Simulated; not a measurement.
Zr2Cu as a strained film

All numbers below come from DFT PBE, scalar-relativistic, plane waves, PAW. Settings: 420 eV cutoff, 12×12×4 k-mesh, Gaussian smearing of 0.10 eV, no spin polarisation.

Starting point, cell and atoms relaxed:

```xyz
6
Lattice="3.2309 0.0000 0.0000 0.0000 3.2309 0.0000 0.0000 0.0000 11.2031" Properties=species:S:1:pos:R:3 pbc="T T T"
Zr    0.0000    0.0000    3.8743
Zr    1.6154    1.6154    1.7273
Zr    1.6154    1.6154    9.4758
Zr    0.0000    0.0000    7.3288
Cu    0.0000    0.0000    0.0000
Cu    1.6154    1.6154    5.6015
```

The a-b plane is strained alike in both directions, as on a substrate, while c and the atoms relax within the symmetry that the strain leaves. Stress is positive in compression; energies are free energies at the smearing used, per atom. In a metal the modulus and the response of c depend on the k mesh and the smearing, and in simple metals such as Al they can be off by tens of per cent.

```csv
strain (%),c (Å),σ in plane (GPa),ΔE (meV/atom)
-6.0,12.2103,5.30,45.84
-4.0,11.8328,4.18,22.57
-2.0,11.4958,2.40,5.93
+0.0,11.2031,-0.03,0.00
+2.0,10.9312,-2.50,6.23
+4.0,10.6706,-4.82,24.02
+6.0,10.4048,-6.80,52.08
```

Task: Get the biaxial modulus twice, from the stresses and from the energies of the innermost pair.

Result: From stress: M = −Δσ/Δε = (2.40 − (-2.50)) / 0.040 = 123 GPa. Two in-plane directions each store σε/2, so the energy density is Mε²: M = (mean ΔE)/(V ε²) = 6.08 meV / (19.491 Å³ × 0.020²) × 0.16022 GPa Å³/meV = 125 GPa. The two agree.

Task: How well does Mε², with M from the stresses, predict the outermost points?

Result: 53.7 meV predicted against 45.8 computed at -6.0 %; 53.7 meV predicted against 52.1 computed at +6.0 %. The departures hold terms beyond second order and the noise of the energies.

Task: How does c respond, and up to what thickness can a film with 1 % or 2 % misfit stay coherent on a thick substrate?

Result: c answers with ε_c = −1.26 ε. In an isotropic solid that ratio is 2ν/(1 − ν), so ν = r/(2 + r) = 0.39. A film of thickness h stores Mε²h per area, 12.3 mJ/m² per nm at 1 %. The Matthews–Blakeslee balance for pure edge misfit dislocations, h = b/(8πf(1 + ν)) × (ln(h/b) + 1), with b taken as the in-plane vector a = 3.23 Å, solved by iteration, gives 3.0 nm at f = 1 % and 1.0 nm at 2 %. This is an isotropic estimate in which the moduli cancel; the real Burgers vector, glide system, anisotropy and slow kinetics can shift it by a factor of a few, mostly upward.

Wall-clock times with 6 atoms in the input, where recorded: PBE single point, 7.6 s; PBE cell relaxation (6 runs), 46 to 71 s each. They ran on one thread (processor not recorded). Launch command: `dft run input.yaml --threads 1 --pin off --max-ram 1331MiB --backend cpu --events-out ev --progress --plain --runs-dir out`. Each time covers all that its run computed. The program was a development build.
